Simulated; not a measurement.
Wanted: the native input for a run.

```
Task                : projected density of states
Functional          : PBEsol
Potentials or basis : built-in PAW
Cutoff              : 420 eV (not typed: the program's choice for these potentials)
k mesh              : 3 × 3 × 3
Occupations         : fermi-dirac, width 0.05 eV
Spin                : no spin polarisation
```

Crystal: LaIn3.

```
La In
1.0
     4.77405    0.00000    0.00000
     0.00000    4.77405    0.00000
     0.00000    0.00000    4.77405
La In
1 3
Direct
  0.00000 0.00000 0.00000
  0.50000 0.50000 0.00000
  0.00000 0.50000 0.50000
  0.50000 0.00000 0.50000
```

The cell comes from a database or a generator and needn't be the stable form of this composition.

These files were run (other wordings do the same):

input.yaml

```yaml
crystal:
  lattice:
    - [4.77405039, 0.0, 0.0]
    - [0.0, 4.77405039, 0.0]
    - [0.0, 0.0, 4.77405039]
  atoms:
    - { symbol: La, position: [0.0, 0.0, 0.0] }
    - { symbol: In, position: [0.5, 0.5, 0.0] }
    - { symbol: In, position: [0.0, 0.5, 0.5] }
    - { symbol: In, position: [0.5, 0.0, 0.5] }
hamiltonian:
  xc: pbesol
  pseudopotentials: { kind: paw }
kpoints:
  mp_grid: { grid: [3, 3, 3] }
scf:
  occupations: { method: fermi_dirac, width: 0.05 }
  n_extra_bands: 10
output:
  forces: true
  stress: true
  eigenvalues: true
  dos: { projected: true, de: 0.05, nscf_kmesh: { grid: [5, 5, 5] } }
```

Potentials or basis: built-in PAW.

The run is started by

```sh
$ dft run input.yaml --threads 2 --pin off --max-ram 5632MiB --backend cpu --events-out ev --progress --plain --runs-dir out
```

Results of the run:

```json
{
  "Pressure": "-2.2 GPa",
  "Band gap on the k mesh": "none (metal or under the smearing width)",
  "Density of states at the Fermi level": "2.31 states/eV per cell"
}
```

Caveat: the k mesh is coarse (spacing up to 0.44 Å⁻¹), so the values aren't converged; the PAW data sets come from PBE, with cores solved anew for the run's functional, which leaves a small shift of forces and pressure; the density of states is complete only up to the lowest level of the last band computed.

Wall time 1.6 s on 2 threads of Arm Neoverse V1 (shared host), peak memory 0.33 GiB.
